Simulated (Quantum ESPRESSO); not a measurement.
# SrCoO3 (Pm-3m) in Quantum ESPRESSO: reference runs

How does SrCoO3 come out in PBE? The cell is run as given and disturbed.

All numbers are computed with Quantum ESPRESSO 7.5; they aren't measurements. Logs are shortened: lines on timing, memory, paths and dates and some standing lists are left out, and cuts for length are marked.

### Step 1. Starting point

The structure is cubic, space group Pm-3m (No. 221). The conventional cell has a = 3.829 Å, b = 3.829 Å, c = 3.829 Å, α = 90.00°, β = 90.00°, γ = 90.00°. Sr (site symmetry m-3m) is surrounded by 12 O at 2.71 Å. Co (site symmetry m-3m) has 6 O at 1.91 Å as nearest neighbours. O (site symmetry 4/mmm) is surrounded by 2 Co at 1.91 Å.

### Step 2. Single point, PBE, collinear spin, ferromagnetic start

Input file pw.in:

```
&CONTROL
  calculation = 'scf'
  prefix = 'pwscf'
  outdir = './tmp'
  pseudo_dir = './pseudo'
  tprnfor = .true.
  tstress = .true.
  disk_io = 'low'
/
&SYSTEM
  ibrav = 0
  nat = 5
  ntyp = 3
  ecutwfc = 55
  ecutrho = 440
  nbnd = 34
  occupations = 'smearing'
  smearing = 'fd'
  degauss = 0.00367493
  nspin = 2
  starting_magnetization(1) = 0
  starting_magnetization(2) = 0.1176
  starting_magnetization(3) = 0
/
&ELECTRONS
  conv_thr = 1d-09
  electron_maxstep = 120
  mixing_beta = 0.3
/
ATOMIC_SPECIES
Sr    87.6200 Sr_pbe_v1.uspp.F.UPF
Co    58.9332 Co_pbe_v1.2.uspp.F.UPF
O     15.9990 O.pbe-n-kjpaw_psl.0.1.UPF
CELL_PARAMETERS angstrom
   3.8289000000    0.0000000000    0.0000000000
   0.0000000000    3.8289000000    0.0000000000
   0.0000000000    0.0000000000    3.8289000000
ATOMIC_POSITIONS crystal
Sr     0.0000000000    0.0000000000    0.0000000000
Co     0.5000000000    0.5000000000    0.5000000000
O      0.5000000000    0.0000000000    0.5000000000
O      0.0000000000    0.5000000000    0.5000000000
O      0.5000000000    0.5000000000    0.0000000000
K_POINTS automatic
7 7 7 0 0 0
```

Input file pp_density.in:

```
&INPUTPP
  prefix = 'pwscf'
  outdir = './tmp'
  filplot = 'density.dat'
  plot_num = 0
/
&PLOT
  nfile = 1
  filepp(1) = 'density.dat'
  iflag = 3
  output_format = 6
  fileout = 'density.cube'
/
```

Input file pp_potential.in:

```
&INPUTPP
  prefix = 'pwscf'
  outdir = './tmp'
  filplot = 'potential.dat'
  plot_num = 11
/
&PLOT
  nfile = 1
  filepp(1) = 'potential.dat'
  iflag = 3
  output_format = 6
  fileout = 'potential.cube'
/
```

Input file pp_spin.in:

```
&INPUTPP
  prefix = 'pwscf'
  outdir = './tmp'
  filplot = 'spin.dat'
  plot_num = 6
/
&PLOT
  nfile = 1
  filepp(1) = 'spin.dat'
  iflag = 3
  output_format = 6
  fileout = 'spin.cube'
/
```

Potentials or basis: SSSP 1.3 efficiency PBE.

Command:

```sh
OMP_NUM_THREADS=1 pw.x -in pw.in > pw.out
OMP_NUM_THREADS=1 pp.x -in pp_density.in > pp_density.out
OMP_NUM_THREADS=1 pp.x -in pp_potential.in > pp_potential.out
OMP_NUM_THREADS=1 pp.x -in pp_spin.in > pp_spin.out
```

pw.out:

```text
This program is part of the open-source Quantum ESPRESSO suite
     for quantum simulation of materials; please cite
         "P. Giannozzi et al., J. Phys.:Condens. Matter 21 395502 (2009);
         "P. Giannozzi et al., J. Phys.:Condens. Matter 29 465901 (2017);
         "P. Giannozzi et al., J. Chem. Phys. 152 154105 (2020);
     in publications or presentations arising from this work. More details at

     file O.pbe-n-kjpaw_psl.0.1.UPF: wavefunction(s)  2P renormalized
     Message from routine setup:
     using ibrav=0 with symmetry is DISCOURAGED, use correct ibrav instead

     G-vector sticks info
     --------------------
     sticks:   dense  smooth     PW     G-vecs:    dense   smooth      PW
     Sum        1829     917    277                58893    20815    3407

     Using Slab Decomposition

     bravais-lattice index     =            0
     lattice parameter (alat)  =       7.2356  a.u.
     unit-cell volume          =     378.8076 (a.u.)^3
     number of atoms/cell      =            5
     number of atomic types    =            3
     number of electrons       =        45.00
     number of Kohn-Sham states=           34
     kinetic-energy cutoff     =      55.0000  Ry
     charge density cutoff     =     440.0000  Ry
     scf convergence threshold =      1.0E-09
     mixing beta               =       0.3000
     number of iterations used =            8  plain     mixing
     Exchange-correlation= SLA  PW   PBX  PBC
                           (   1   4   3   4   0   0   0)

     celldm(1)=   7.235572  celldm(2)=   0.000000  celldm(3)=   0.000000
     celldm(4)=   0.000000  celldm(5)=   0.000000  celldm(6)=   0.000000

     crystal axes: (cart. coord. in units of alat)
               a(1) = (   1.000000   0.000000   0.000000 )
               a(2) = (   0.000000   1.000000   0.000000 )
               a(3) = (   0.000000   0.000000   1.000000 )

     reciprocal axes: (cart. coord. in units 2 pi/alat)
               b(1) = (  1.000000  0.000000  0.000000 )
               b(2) = (  0.000000  1.000000  0.000000 )
               b(3) = (  0.000000  0.000000  1.000000 )

     PseudoPot. # 1 for Sr read from file:
     Sr_pbe_v1.uspp.F.UPF
     Pseudo is Ultrasoft + core correction, Zval = 10.0
     Generated by new atomic code, or converted to UPF format
     Using radial grid of  883 points,  6 beta functions with:
                l(1) =   0
                l(2) =   0
                l(3) =   1
                l(4) =   1
                l(5) =   2
                l(6) =   2
     Q(r) pseudized with  6 coefficients,  rinner =    1.400   1.400   1.400
                                                       1.400   1.400

     PseudoPot. # 2 for Co read from file:
     Co_pbe_v1.2.uspp.F.UPF
     Pseudo is Ultrasoft + core correction, Zval = 17.0
     Generated by new atomic code, or converted to UPF format
     Using radial grid of  863 points,  6 beta functions with:
                l(1) =   0
                l(2) =   0
                l(3) =   1
                l(4) =   1
                l(5) =   2
                l(6) =   2
     Q(r) pseudized with  8 coefficients,  rinner =    1.200   1.200   1.200
                                                       1.200   1.200

     PseudoPot. # 3 for O  read from file:
     O.pbe-n-kjpaw_psl.0.1.UPF
     Pseudo is Projector augmented-wave + core cor, Zval =  6.0
     Generated using "atomic" code by A. Dal Corso  v.5.0.99 svn rev. 10869
     Shape of augmentation charge: BESSEL
     Using radial grid of 1095 points,  4 beta functions with:
                l(1) =   0
                l(2) =   0
                l(3) =   1
                l(4) =   1
     Q(r) pseudized with 0 coefficients

     atomic species   valence    mass     pseudopotential
     Sr               10.00    87.62000     Sr( 1.00)
     Co               17.00    58.93320     Co( 1.00)
     O                 6.00    15.99900     O ( 1.00)

     Starting magnetic structure
     atomic species   magnetization
     Sr              0.000
     Co              0.118
     O               0.000

     48 Sym. Ops., with inversion, found

   Cartesian axes

     site n.     atom                  positions (alat units)
         1        Sr     tau(   1) = (   0.0000000   0.0000000   0.0000000  )
         2        Co     tau(   2) = (   0.5000000   0.5000000   0.5000000  )
         3        O      tau(   3) = (   0.5000000   0.0000000   0.5000000  )
         4        O      tau(   4) = (   0.0000000   0.5000000   0.5000000  )
         5        O      tau(   5) = (   0.5000000   0.5000000   0.0000000  )

     number of k points=    20  Fermi-Dirac smearing, width (Ry)=  0.0037
                       cart. coord. in units 2pi/alat
        k(    1) = (   0.0000000   0.0000000   0.0000000), wk =   0.0029155
        k(    2) = (   0.0000000   0.0000000   0.1428571), wk =   0.0174927
        k(    3) = (   0.0000000   0.0000000   0.2857143), wk =   0.0174927
        k(    4) = (   0.0000000   0.0000000   0.4285714), wk =   0.0174927
        k(    5) = (   0.0000000   0.1428571   0.1428571), wk =   0.0349854
        k(    6) = (   0.0000000   0.1428571   0.2857143), wk =   0.0699708
[... 12 lines left out ...]
        k(   19) = (   0.2857143   0.4285714   0.4285714), wk =   0.0699708
        k(   20) = (   0.4285714   0.4285714   0.4285714), wk =   0.0233236

     Dense  grid:    58893 G-vectors     FFT dimensions: (  50,  50,  50)

     Smooth grid:    20815 G-vectors     FFT dimensions: (  36,  36,  36)

     Check: negative core charge=   -0.000012
     Generating pointlists ...
     new r_m :   0.2917 (alat units)  2.1105 (a.u.) for type    1
     new r_m :   0.2063 (alat units)  1.4923 (a.u.) for type    2
     new r_m :   0.2063 (alat units)  1.4923 (a.u.) for type    3

     Initial potential from superposition of free atoms

     starting charge      43.9663, renormalised to      45.0000

     negative rho (up, down):  3.221E-02 3.221E-02
     Starting wfcs are   38 randomized atomic wfcs

     Self-consistent Calculation

     iteration #  1     ecut=    55.00 Ry     beta= 0.30
     Davidson diagonalization with overlap
     ethr =  1.00E-02,  avg # of iterations =  4.2

     negative rho (up, down):  3.195E-02 3.195E-02

     total energy              =    -492.33269731 Ry
     estimated scf accuracy    <       5.36118826 Ry

     total magnetization       =     2.58 Bohr mag/cell
     absolute magnetization    =     2.60 Bohr mag/cell

     iteration #  2     ecut=    55.00 Ry     beta= 0.30
     Davidson diagonalization with overlap
     ethr =  1.00E-02,  avg # of iterations =  2.0

     negative rho (up, down):  3.196E-02 3.195E-02
[... 157 lines left out ...]
     total energy              =    -493.83020207 Ry
     estimated scf accuracy    <          6.7E-09 Ry

     total magnetization       =     2.82 Bohr mag/cell
     absolute magnetization    =     2.86 Bohr mag/cell

     iteration # 16     ecut=    55.00 Ry     beta= 0.30
     Davidson diagonalization with overlap
     ethr =  1.50E-11,  avg # of iterations =  1.4

     negative rho (up, down):  3.279E-02 3.269E-02

     Magnetic moment per site  (integrated on atomic sphere of radius R)
     atom   1 (R=0.292)  charge=  7.5329  magn=  0.0096
     atom   2 (R=0.206)  charge= 13.9949  magn=  2.0171
     atom   3 (R=0.206)  charge=  5.2432  magn=  0.1971
     atom   4 (R=0.206)  charge=  5.2432  magn=  0.1971
     atom   5 (R=0.206)  charge=  5.2432  magn=  0.1971

     End of self-consistent calculation

 ------ SPIN UP ------------

          k = 0.0000 0.0000 0.0000 (  2553 PWs)   bands (ev):

   -87.3231 -50.5024 -50.5024 -50.5024 -22.1006  -8.0323  -6.4755  -6.4755
    -4.1120  -4.1120  -4.1120   6.1383   6.1383   6.1383   7.0077   7.0077
     7.0077   8.1118   8.1118   8.8226   8.8226   8.8226   9.5687   9.5687
     9.5687  15.9790  15.9790  16.9706  18.6452  18.6452  18.6452  20.9654
    27.4271  27.4271

          k = 0.0000 0.0000 0.1429 (  2597 PWs)   bands (ev):

   -87.3231 -50.5026 -50.5024 -50.5024 -22.0946  -8.0206  -6.5592  -6.4674
    -4.0981  -4.0981  -3.9877   5.6045   6.1151   6.1151   6.8659   6.8659
     7.0117   8.1119   8.1359   8.6527   8.9061   8.9061   9.5663   9.5663
     9.8000  16.3265  16.3347  17.4478  18.6819  18.9294  18.9294  21.2906
    27.1315  27.3768

          k = 0.0000 0.0000 0.2857 (  2609 PWs)   bands (ev):
[... 129 lines left out ...]
   -87.3231 -50.5032 -50.5032 -50.5029 -22.0290  -7.0771  -6.8373  -6.6992
    -4.2836  -4.1656  -4.0606   3.9436   4.3937   4.8959   5.1886   5.5835
     5.5852   9.1630   9.2394   9.2628   9.5319   9.5428   9.8839  11.8715
    12.8267  18.1638  18.4450  18.4823  19.6580  20.5198  22.0345  24.0716
    24.5776  25.2348

          k = 0.4286 0.4286 0.4286 (  2584 PWs)   bands (ev):

   -87.3231 -50.5032 -50.5032 -50.5032 -22.0207  -6.8514  -6.6991  -6.6991
    -4.3769  -4.3769  -4.2792   3.7344   4.3978   4.3978   5.3543   5.4341
     5.4341   9.3807   9.4308   9.4308   9.8370   9.8370   9.9289  12.8193
    12.8193  17.7997  17.8586  17.8586  20.3766  20.3766  21.6337  24.8242
    25.2687  25.5773

 ------ SPIN DOWN ----------

          k = 0.0000 0.0000 0.0000 (  2553 PWs)   bands (ev):

   -84.4695 -47.7658 -47.7658 -47.7658 -22.0896  -7.7100  -6.0889  -6.0889
    -4.0984  -4.0984  -4.0984   6.3656   6.3656   6.3656   9.2505   9.2505
     9.2505   9.2529   9.2529   9.2529   9.9119   9.9119   9.9119  10.5127
    10.5127  16.0596  16.0596  17.1583  18.7394  18.7394  18.7394  21.5715
    27.6725  27.6725

          k = 0.0000 0.0000 0.1429 (  2597 PWs)   bands (ev):

   -84.4695 -47.7660 -47.7657 -47.7657 -22.0837  -7.7033  -6.1887  -6.0805
    -4.0848  -4.0848  -3.9565   6.0708   6.3701   6.3701   8.5539   8.5539
     9.0666   9.1947   9.2581   9.5795   9.5795  10.2082  10.2082  10.5150
    11.2517  16.4076  16.4330  17.6453  18.7620  19.0230  19.0230  21.8846
    27.3793  27.6183

          k = 0.0000 0.0000 0.2857 (  2609 PWs)   bands (ev):
[... 129 lines left out ...]
   -84.4695 -47.7669 -47.7669 -47.7664 -22.0190  -6.7575  -6.5138  -6.3481
    -4.2631  -4.1193  -4.0152   4.2586   5.5458   5.8706   6.0947   6.6107
     6.6188   9.8305   9.8798  10.3365  11.0351  11.0719  11.0947  13.4036
    14.3203  18.2307  18.5327  18.5717  19.7401  20.5658  22.1379  24.3306
    24.8054  25.5937

          k = 0.4286 0.4286 0.4286 (  2584 PWs)   bands (ev):

   -84.4695 -47.7669 -47.7669 -47.7669 -22.0108  -6.5185  -6.3530  -6.3530
    -4.3520  -4.3520  -4.2455   3.9479   5.5524   5.5524   6.3260   6.4343
     6.4343  10.2991  10.2991  10.3983  11.1637  11.1895  11.1895  14.3123
    14.3123  17.8663  17.9304  17.9304  20.4138  20.4138  21.6925  25.0811
    25.5017  25.9569

     the Fermi energy is    10.6530 ev

!    total energy              =    -493.83020207 Ry
     estimated scf accuracy    <          8.7E-11 Ry
     smearing contrib. (-TS)   =      -0.00220139 Ry
     internal energy E=F+TS    =    -493.82800068 Ry

     The total energy is F=E-TS. E is the sum of the following terms:
     one-electron contribution =    -261.00899102 Ry
     hartree contribution      =     156.03870921 Ry
     xc contribution           =     -73.23805677 Ry
     ewald contribution        =    -287.05926041 Ry
     one-center paw contrib.   =     -28.56040169 Ry

     total magnetization       =     2.82 Bohr mag/cell
     absolute magnetization    =     2.86 Bohr mag/cell

     convergence has been achieved in  16 iterations

     negative rho (up, down):  3.279E-02 3.269E-02

     Forces acting on atoms (cartesian axes, Ry/au):

     atom    1 type  1   force =     0.00000000    0.00000000    0.00000000
     atom    2 type  2   force =     0.00000000    0.00000000    0.00000000
     atom    3 type  3   force =     0.00000000    0.00000000    0.00000000
     atom    4 type  3   force =     0.00000000    0.00000000    0.00000000
     atom    5 type  3   force =     0.00000000    0.00000000    0.00000000

     Total force =     0.000000     Total SCF correction =     0.000000

     Computing stress (Cartesian axis) and pressure

     negative rho (up, down):  3.279E-02 3.269E-02
          total   stress  (Ry/bohr**3)                   (kbar)     P=        8.31
   0.00005650   0.00000000   0.00000000            8.31        0.00        0.00
   0.00000000   0.00005650   0.00000000            0.00        8.31        0.00
   0.00000000   0.00000000   0.00005650            0.00        0.00        8.31

=------------------------------------------------------------------------------=
   JOB DONE.
=------------------------------------------------------------------------------=
```

Run time: 2 min. Hardware: 1 thread of Arm Neoverse V1, shared host; peak memory 0.3 GiB.

What came out:

* Free energy: -6718.9022 eV
* Pressure: 0.8 GPa
* Band gap on the k mesh: none (metal or under the smearing width)
* Net moment: 2.82 μB per cell
* Absolute moment: 2.86 μB per cell
* Site moments: Sr +0.01; Co +2.02; O +0.20 μB
* Valence electrons inside the program's atomic spheres: Sr 7.53; Co 13.99; O 5.24

Caveat: negative density in the last step hints at a falsely converged state; a cell with one magnetic atom can't hold antiferromagnetic order, which such compounds often take; semilocal functionals often make such compounds metallic where correlation or magnetic order opens a gap, which also shifts bond lengths. With open d or f shells a metallic result of PBE can be an artefact of self-interaction; +U or a hybrid may open a gap.

[end of part 1 of 2]
